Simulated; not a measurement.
Ag₃AuS₂: do the settings matter for the field gradients?

Cell: a structure deposited in the COD.

Space group P4_132 (No. 213); a = 9.7200 Å.

```csv
site,Wyckoff,site symmetry,x,y,z
Ag,24e,1,0.3600,0.0420,0.2550
S25,8c,.3.,0.3050,0.3050,0.3050
S33,8c,.3.,0.9650,0.9650,0.9650
Au,8c,.3.,0.1300,0.1300,0.1300
```

One atom of each set is listed.

Reference run. All values are calculated (DFT, PBE, plane waves and PAW, scalar-relativistic, 420 eV cutoff, Γ-centred 4×4×4 k-points, Fermi–Dirac smearing 0.05 eV), not measured.

(1) The input is changed as follows: `scf.occupations.width`: 0.05 → not typed; `scf.occupations.method`: fermi_dirac → tetrahedron. What happens to V_zz (10²¹ V/m²) and η?

Answers

(1) 

```tsv
site	V_zz reference	η reference	V_zz changed	η changed
Ag	-3.47	0.92	-3.46	0.93
S25	17.51	0.00	17.59	0.00
S33	8.42	0.00	8.52	0.00
Au	-7.17	0.00	-7.11	0.00
```

The largest change of V_zz is on S33, from 8.42 to 8.52. In per cent, |V_zz| changes by 0 on Ag, 0 to +1 on S, -1 on Au (all sites that start above 2). SCF iterations: 9 and 9. New warnings: band table not solved further, tetrahedron derivatives may miss energy slope.

On the reference run: The largest force is 1.8 eV/Å, so the atoms aren't at the calculated equilibrium and relaxing them would move these values. With no gap above 0.1 eV, as in a metal, the gradients can converge slowly in k. Spin–orbit coupling is left out, which by the program's warning shifts gradients at and beside heavy atoms such as Au by some per cent, and by up to a factor of two. Semilocal functionals make gaps too small and can close them, so the real compound need not be a metal.

Time and hardware: of two timed runs behind this (inputs of 48 atoms), the shorter needed 2.4 min of wall time and the longer 4 min, on 4 threads of Intel Xeon at 2.7 GHz. Launch command: `dft run input.yaml --threads 4 --pin off --max-ram 8192MiB --backend cpu --events-out ev --progress --plain --runs-dir out`. The hosts were shared, so the times are rough. The program was a development build.
